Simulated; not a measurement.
# TiFe (Pm-3m): convergence with wavefunction cutoff

Aim: find how far wavefunction cutoff must go before the results for TiFe settle, at r2SCAN. This setting moves, with any that are tied to it; all else stays.

All numbers are computed with an electronic-structure code; they aren't measurements. Logs are shortened: lines on timing, memory, paths and dates and some standing lists are left out, and cuts for length are marked.

**1. The crystal as given**

The structure is cubic, space group Pm-3m (No. 221). The conventional cell has a = 2.976 Å, b = 2.976 Å, c = 2.976 Å, α = 90.00°, β = 90.00°, γ = 90.00°. Fe (site symmetry m-3m) has 8 Ti at 2.58 Å as nearest neighbours. Ti (site symmetry m-3m) has 8 Fe at 2.58 Å as nearest neighbours.

**2. With wavefunction cutoff 400 eV**

Input file input.yaml:

```yaml
crystal:
  lattice:
    - [2.976, 0.0, 0.0]
    - [0.0, 2.976, 0.0]
    - [0.0, 0.0, 2.976]
  atoms:
    - { symbol: Fe, position: [0.0, 0.0, 0.0], spin: 3.0 }
    - { symbol: Ti, position: [0.5, 0.5, 0.5], spin: 1.0 }
hamiltonian:
  xc: r2scan
  pseudopotentials: { kind: paw, level: accurate }
magnetization:
  spin_polarized: true
kpoints:
  mp_grid: { grid: [8, 8, 8] }
scf:
  occupations: { method: fermi_dirac, width: 0.1 }
output:
  forces: true
  stress: true
  eigenvalues: true
basis:
  ecutwfc: "400 eV"
```

Potentials or basis: built-in PAW earlier set.

On the command line:

```
dft run input.yaml --threads 2 --pin off --max-ram 5632MiB --backend cpu --events-out ev --progress --plain --runs-dir out
```

It took 9.8 s on 2 threads of Intel Xeon Platinum 8488C (Sapphire Rapids), shared host; peak memory 0.44 GiB.

What came out:

```yaml
Free_energy: -6988.2335 eV
Pressure: 5.1 GPa
Band_gap_on_the_k_mesh: none (metal or under the smearing width)
Net_moment: 0.44 μB per cell
Absolute_moment: 2.90 μB per cell
Site_moments: Fe +1.66; Ti -0.76 μB
```

**3. With wavefunction cutoff 500 eV**

Edit input.yaml of step 2 so:

```diff
@@ -22,2 +22,2 @@
 basis:
-  ecutwfc: "400 eV"
+  ecutwfc: "500 eV"
```

Potentials or basis: built-in PAW earlier set.

On the command line:

```
dft run input.yaml --threads 2 --pin off --max-ram 5632MiB --backend cpu --events-out ev --progress --plain --runs-dir out
```

It took 6.3 s on 2 threads of Intel Xeon Platinum 8488C (Sapphire Rapids), shared host; peak memory 0.42 GiB.

What came out:

```yaml
Free_energy: -6992.3321 eV
Pressure: 1.4 GPa
Band_gap_on_the_k_mesh: none (metal or under the smearing width)
Net_moment: 0.49 μB per cell
Absolute_moment: 2.97 μB per cell
Site_moments: Fe +1.72; Ti -0.78 μB
```

**4. With wavefunction cutoff 600 eV**

Edit input.yaml of step 3 so:

```diff
@@ -22,2 +22,2 @@
 basis:
-  ecutwfc: "500 eV"
+  ecutwfc: "600 eV"
```

On the command line:

```
dft run input.yaml --threads 2 --pin off --max-ram 5632MiB --backend cpu --events-out ev --progress --plain --runs-dir out
```

Run time: 11 s. Hardware: 2 threads of Intel Xeon Platinum 8488C (Sapphire Rapids), shared host; peak memory 0.51 GiB.

What came out:

| Item | Value |
| --- | --- |
| Free energy | -6993.0210 eV |
| Pressure | 2.7 GPa |
| Band gap on the k mesh | none (metal or under the smearing width) |
| Net moment | 0.51 μB per cell |
| Absolute moment | 3.02 μB per cell |
| Site moments | Fe +1.76; Ti -0.80 μB |

**5. With wavefunction cutoff 700 eV**

Edit input.yaml of step 4 so:

```diff
@@ -22,2 +22,2 @@
 basis:
-  ecutwfc: "600 eV"
+  ecutwfc: "700 eV"
```

On the command line:

```
dft run input.yaml --threads 2 --pin off --max-ram 5632MiB --backend cpu --events-out ev --progress --plain --runs-dir out
```

Run time: 7.8 s. Hardware: 2 threads of Intel Xeon Platinum 8488C (Sapphire Rapids), shared host; peak memory 0.48 GiB.

What came out:

- Free energy: -6993.1317 eV
- Pressure: 3.0 GPa
- Band gap on the k mesh: none (metal or under the smearing width)
- Net moment: 0.52 μB per cell
- Absolute moment: 3.05 μB per cell
- Site moments: Fe +1.77; Ti -0.80 μB

**6. With wavefunction cutoff 850 eV**

Edit input.yaml of step 5 so:

```diff
@@ -22,2 +22,2 @@
 basis:
-  ecutwfc: "700 eV"
+  ecutwfc: "850 eV"
```

Potentials or basis: built-in PAW earlier set.

On the command line:

```
dft run input.yaml --threads 2 --pin off --max-ram 5632MiB --backend cpu --events-out ev --progress --plain --runs-dir out
```

Wall time 19 s (2 threads of Intel Xeon Platinum 8488C (Sapphire Rapids), shared host); peak memory 0.62 GiB.

The run converged. Its results:

- Free energy: -6993.1474 eV
- Pressure: 3.1 GPa
- Band gap on the k mesh: none (metal or under the smearing width)
- Net moment: 0.52 μB per cell
- Absolute moment: 3.06 μB per cell
- Site moments: Fe +1.78; Ti -0.80 μB

**7. With wavefunction cutoff 1000 eV**

Edit input.yaml of step 6 so:

```diff
@@ -22,2 +22,2 @@
 basis:
-  ecutwfc: "850 eV"
+  ecutwfc: "1000 eV"
```

On the command line:

```
dft run input.yaml --threads 2 --pin off --max-ram 5632MiB --backend cpu --events-out ev --progress --plain --runs-dir out
```

Run time: 19 s. Hardware: 2 threads of Intel Xeon Platinum 8488C (Sapphire Rapids), shared host; peak memory 0.71 GiB.

Results (log left out):

```
Free energy            : -6993.1485 eV
Pressure               : 3.1 GPa
Band gap on the k mesh : none (metal or under the smearing width)
Net moment             : 0.52 μB per cell
Absolute moment        : 3.06 μB per cell
Site moments           : Fe +1.78; Ti -0.80 μB
```

**8. With wavefunction cutoff 1200 eV**

Edit input.yaml of step 7 so:

```diff
@@ -22,2 +22,2 @@
 basis:
-  ecutwfc: "1000 eV"
+  ecutwfc: "1200 eV"
```

On the command line:

```
dft run input.yaml --threads 2 --pin off --max-ram 5632MiB --backend cpu --events-out ev --progress --plain --runs-dir out
```

Run time: 30 s. Hardware: 2 threads of Intel Xeon Platinum 8488C (Sapphire Rapids), shared host; peak memory 0.82 GiB.

It converged, with:

```yaml
Free_energy: -6993.1492 eV
Pressure: 3.1 GPa
Band_gap_on_the_k_mesh: none (metal or under the smearing width)
Net_moment: 0.52 μB per cell
Absolute_moment: 3.06 μB per cell
Site_moments: Fe +1.78; Ti -0.81 μB
```

**9. With wavefunction cutoff 1400 eV**

Edit input.yaml of step 8 so:

```diff
@@ -22,2 +22,2 @@
 basis:
-  ecutwfc: "1200 eV"
+  ecutwfc: "1400 eV"
```

Potentials or basis: built-in PAW earlier set.

On the command line:

```
dft run input.yaml --threads 2 --pin off --max-ram 5632MiB --backend cpu --events-out ev --progress --plain --runs-dir out
```

It took 34 s on 2 threads of Intel Xeon Platinum 8488C (Sapphire Rapids), shared host; peak memory 0.95 GiB.

The run converged. Its results:

```yaml
Free_energy: -6993.1498 eV
Pressure: 3.1 GPa
Band_gap_on_the_k_mesh: none (metal or under the smearing width)
Net_moment: 0.52 μB per cell
Absolute_moment: 3.06 μB per cell
Site_moments: Fe +1.78; Ti -0.81 μB
```

**10. With wavefunction cutoff 1700 eV**

Edit input.yaml of step 9 so:

```diff
@@ -22,2 +22,2 @@
 basis:
-  ecutwfc: "1400 eV"
+  ecutwfc: "1700 eV"
```

Potentials or basis: built-in PAW earlier set.

On the command line:

```
dft run input.yaml --threads 2 --pin off --max-ram 5632MiB --backend cpu --events-out ev --progress --plain --runs-dir out
```

Standard output:

```text
Warning: RAYON_NUM_THREADS=2 ignored (pool sized by the plan → 2); use --threads N
Fe: no accurate dataset and no `high` cutoffs over those recommended for this run, though `hamiltonian.pseudopotentials.level` is `accurate`: for each of these the run reads a file's first dataset; to run at a higher cutoff, type a higher `basis.ecutwfc`
Engine: dft, x86_64-unknown-linux-gnu
Pseudopotentials: kind: paw, level: accurate
Pseudopotential: Fe, paw, valence charge 16, recommended cutoff 1060 eV (meta_gga), Fe.paw
Pseudopotential: Ti, paw, valence charge 12, recommended cutoff 910 eV (high), Ti.paw
Functional definition: r2SCAN
  parameter k0 = 0.174
  parameter k1 = 0.065
  parameter a1 = 4.9479
  exchange = r2scan_x(k0 = k0, k1 = k1, a1 = a1)
  correlation = r2scan_c
Crystal: 2 atoms, lattice volume = 26.357 Å³
Basis set: ecut = 1700 eV, 4169 PW (Γ), exchange–correlation on 180×180×180 points (64 copies of the dense FFT grid, shifted against one another)
Bands: 20, of which v1, the nominal top of the filled ones, is band 14 counted from 1 (13 counted from 0)
Symmetry: 48 space group operations
Space group: Pm-3m (ITA 221), of the structure as read, at distance tolerance 3.0e-5 Å
Magnetic group: BNS 221.92 (UNI 1594), of the structure as read, at distance tolerance 3.0e-5 Å
k-points: 35 of 512
Non-local potential: Fe, projectors of the file, l = 0: 3, l = 1: 3, l = 2: 3, l = 3: 2
Non-local potential: Ti, projectors of the file, l = 0: 2, l = 1: 2, l = 2: 2, l = 3: 1
PAW form: soft (Blöchl's): semilocal exchange-correlation on the pseudo side does not see the compensation charge
PAW frozen core: Fe, regenerated for the run's functional (the file was generated under x = pbe(κ = 0.804, μ = 0.2195149727645171), c = pbe(β = 0.06672455060314922))
PAW frozen core: Ti, regenerated for the run's functional (the file was generated under x = pbe(κ = 0.804, μ = 0.2195149727645171), c = pbe(β = 0.06672455060314922))
PAW one-centre angular grid: Fe, 590 points (default); XC on 160 Gauss nodes
PAW one-centre angular grid: Ti, 590 points (default); XC on 160 Gauss nodes
Initial density: superposition of atomic densities (chi_scale 0.1, normalization cell)
Starting moments: Σ|m| = 4 μB on 2 of 2 sites
Initial wavefunctions: pseudopotential atomic-orbital guess
Functional: x = r2scan, c = r2scan; τ floored in thin density (d = 2e-4 eV/Å³)
SCF iter   1: F=—  HF=-6992.198705 eV  |F-HF|=—  |Δ(HF+E_count)|=         —  Δρ=1.11e-1 (↑1.11e-1 ↓6.34e-2)  dr2=7.64e0  dr2_τ=3.77e-1  dr2_m=7.73e-1  M=2.010 μB ∫|m|=2.538 μB  β_m=0.60  ethr=3.10e-3  ⟨swp⟩=4.9  Hψ=5455  notcnv=0
Mixer restart at iter 1: flushing history
preconditioner: auto → none  [metal: Δε(μ)=0.008 eV  Ē_g=6.273 eV  σ=0.100 eV  W_gap=0.02  n_scr=6 (ndim 8)  ℏωp=25.1 eV  f_vac=0.000  D(μ)=2.33/eV (n_scr^D=26)  sad-step TF]
SCF iter   2: F=—  HF=-6992.747273 eV  |F-HF|=—  |Δ(HF+E_count)|=   5.49e-1  Δρ=7.03e-2 (↑7.03e-2 ↓4.40e-2)  dr2=3.74e0  dr2_τ=2.71e-2  dr2_m=2.76e-1  M=1.601 μB ∫|m|=2.684 μB  β_m=1.00  ethr=3.10e-3  ⟨swp⟩=2.4  Hψ=2927  notcnv=0  defer=11  κ⁻¹=1.0e0(r=1)
SCF iter   3: F=—  HF=-6992.845700 eV  |F-HF|=—  |Δ(HF+E_count)|=   9.84e-2  Δρ=2.50e-2 (↑2.29e-2 ↓2.50e-2)  dr2=2.08e-1  dr2_τ=3.73e-2  dr2_m=2.22e-2  M=0.789 μB ∫|m|=3.114 μB  β_m=1.00  ethr=3.10e-3  ⟨swp⟩=3.8  Hψ=3233  notcnv=0  defer=11  κ⁻¹=7.1e-2(r=2)
[... 21 lines left out ...]
iter 1 solved again at ethr=1.55e-11 eV; its pass at ethr=3.57e-6 eV (dr2=4.33e-9 eV) is discarded
SCF iter   1: F=—  HF=-6993.150593 eV  |F-HF|=—  |Δ(HF+E_count)|=         —  Δρ=8.20e-6 (↑5.31e-6 ↓8.20e-6)  dr2=4.33e-9  dr2_τ=2.63e-9  dr2_m=1.07e-8  M=0.521 μB ∫|m|=3.061 μB  ethr=1.55e-11  ⟨swp⟩=1.0  Hψ=7422  notcnv=0
preconditioner: auto → none  [metal: Δε(μ)=0.039 eV  Ē_g=5.336 eV  σ=0.100 eV  W_gap=0.10  n_scr=6 (ndim 8)  ℏωp=25.1 eV  f_vac=0.000  D(μ)=1.19/eV (n_scr^D=6)]
SCF iter   2: F=—  HF=-6993.171010 eV  |F-HF|=—  |Δ(HF+E_count)|=   2.04e-2  Δρ=2.25e-2 (↑1.75e-2 ↓2.25e-2)  dr2=3.14e-1  dr2_τ=2.45e-2  dr2_m=9.49e-3  M=-0.040 μB ∫|m|=0.137 μB  ethr=3.57e-6  ⟨swp⟩=1.0  Hψ=8094  notcnv=0
SCF iter   3: F=—  HF=-6993.139519 eV  |F-HF|=—  |Δ(HF+E_count)|=   3.15e-2  Δρ=3.29e-3 (↑3.29e-3 ↓1.40e-3)  dr2=2.80e-3  dr2_τ=6.59e-4  dr2_m=2.48e-4  M=-0.004 μB ∫|m|=0.347 μB  ethr=7.42e-6  ⟨swp⟩=1.2  Hψ=4605  notcnv=0
an SCF along what the orbitals of the run's state read of its open shells (or to have them read: on a GPU, or by another smearing), with the run's symmetry operations kept, reached no lower state that the run goes on to. This is no proof of a minimum
this state was not tested for a lower state beside it, because the mixer in use, unlike msr1, does not test its closes by its own steps (another_mixer; see scf.mixing.algorithm and scf.lower_state_search)
SCF converged after 18 iterations
Magnetization: 0.5213 μB (14.2606 up, 13.7394 down)
Absolute magnetization: 3.0609 μB (∫|ρ↑−ρ↓|, with the PAW one-centre terms)
Spin contamination: 0.6912 ħ² per cell (⟨S²⟩ above its minimum at these occupations)
Per-site moments (μB) at R_I (Å): [(1.7802346224722025, 1.0631327856857768), (-0.8050305526660853, 1.0631327856857768)]
Free energy (F): -6993.150593 eV
Harris-Foulkes:  -6993.150593 eV  (|F-HF|=9.57e-9)
Internal energy: -6993.110125 eV  (E = F + TS)
E sigma→0 (E₀):  -6993.130359 eV
Entropy (-TS):   -0.040468 eV (-20.234 meV/atom)
Fermi energy:    16.896850 eV
--- Per-component energies (eV) ---
  E_band       = -382.835994
  E_kinetic    = 1089.996634
  E_local      = -4015.530029  (includes V_loc(G=0)·N_el)
  E_nonlocal   = 811.976960
  E_hartree    = 1181.426111
  E_xc         = -319.591048
  E_vxc        = -473.407326  (∫ρ·V_xc dr)
  E_paw        = -2250.140889  (= ΣΔE_a)
  E_vpaw       = -194.871198  (= ΣTr[D̂ρ^β])
  E_aug_tail   = -0.000001  (compensation charges beyond the density's cutoff)
  E_vtau       = 36.148270  (kinetic-family band-sum trace: ∫τ·v_τ [+ j·A + Jᵃ·Aᵃ] dr)
  E_ewald      = -3490.710198
  E_core_change = -0.537664  (= ΣΔE_core)
  E_smearing   = -0.040468  (= −TS)
  E_closure    = 0.000000  (closes the sum)
  Σ components = -6993.150593   (vs F -6993.150593, Δ=0.00e0)
--- Forces (eV/Å), atoms counted from 1 ---
  atom   1  Fe    -0.00000000     0.00000000    -0.00000000
  atom   2  Ti     0.00000000     0.00000000     0.00000000
  max |Σ_I F_I| component: 1.05e-29 eV/Å
--- Stress (GPa, compression-positive) ---
        3.117061       0.000000       0.000000
        0.000000       3.117061       0.000000
        0.000000       0.000000       3.117061
  P = ⅓ Tr σ = 3.1171 GPa (31.171 kbar)
--- Band table (eV; the first three rows and the last of 70) ---
  k-point 0 ↑: bands = ["-74.3389", "-41.4241", "-39.0215", "-39.0215", "-39.0215", "-16.4729", "-16.4729", "-16.4729", "9.6202", "12.8726", "12.8726", "15.2301", "15.2301", "15.2301", "18.5197", "18.5197", "20.8719", "20.8719", "20.8719", "27.0769"]
  k-point 1 ↑: bands = ["-74.3385", "-41.4215", "-39.0248", "-39.0210", "-39.0210", "-16.5204", "-16.4698", "-16.4698", "9.9440", "12.9903", "13.0200", "15.1972", "15.1972", "15.2756", "18.3817", "18.5588", "20.4422", "20.4422", "20.8102", "25.7402"]
  k-point 2 ↑: bands = ["-74.3375", "-41.4152", "-39.0327", "-39.0196", "-39.0196", "-16.6340", "-16.4624", "-16.4624", "10.8536", "13.3056", "13.3787", "15.1234", "15.1234", "15.3899", "18.0132", "18.4626", "19.6181", "19.6181", "20.6568", "23.5898"]
  k-point 34 ↓: bands = ["-71.5701", "-42.2995", "-36.3387", "-36.3387", "-36.3387", "-17.7112", "-17.7112", "-17.7112", "14.7865", "14.7865", "14.7865", "15.3640", "15.3640", "15.3640", "19.1452", "19.1452", "20.5528", "20.5528", "26.0766", "26.2737"]
```

Wall time 54 s (2 threads of Intel Xeon Platinum 8488C (Sapphire Rapids), shared host); peak memory 1.2 GiB.

What came out:

| Property | Result |
| --- | --- |
| Free energy | -6993.1506 eV |
| Pressure | 3.1 GPa |
| Band gap on the k mesh | none (metal or under the smearing width) |
| Net moment | 0.52 μB per cell |
| Absolute moment | 3.06 μB per cell |
| Site moments | Fe +1.78; Ti -0.81 μB |

**11. The series at a glance**

```
wavefunction cutoff  energy less the tightest run, at zero smearing (meV/atom)  pressure (GPa)  absolute moment (μB)  SCF cycles  CPU time (s)  peak memory (GiB)
             400 eV                                                    2458.46            5.12                  2.90          23            18               0.44
             500 eV                                                     409.47            1.39                  2.97          19            11               0.42
             600 eV                                                      64.93            2.74                  3.02          22            20               0.51
             700 eV                                                       9.52            3.02                  3.05          18            15               0.48
             850 eV                                                       1.59            3.10                  3.06          21            35               0.62
            1000 eV                                                       1.07            3.11                  3.06          21            35               0.71
            1200 eV                                                       0.67            3.12                  3.06          21            55               0.82
            1400 eV                                                       0.39            3.12                  3.06          21            62               0.95
            1700 eV                                                       0.00            3.12                  3.06          21           100                1.2
```

Against the tightest run, the energy stays within 1 meV/atom from 1200 eV on; the pressure stays within 0.1 GPa from 700 eV on; the absolute moment stays within 0.02 μB from 700 eV on. The tightest run that finished is the yardstick and may itself not be fully converged.

Caveats: the magnetic or orbital state may not be the lowest; the PAW data sets come from PBE, with cores solved anew for the run's functional, which leaves a small shift of forces and pressure; the starting moments weren't kept.
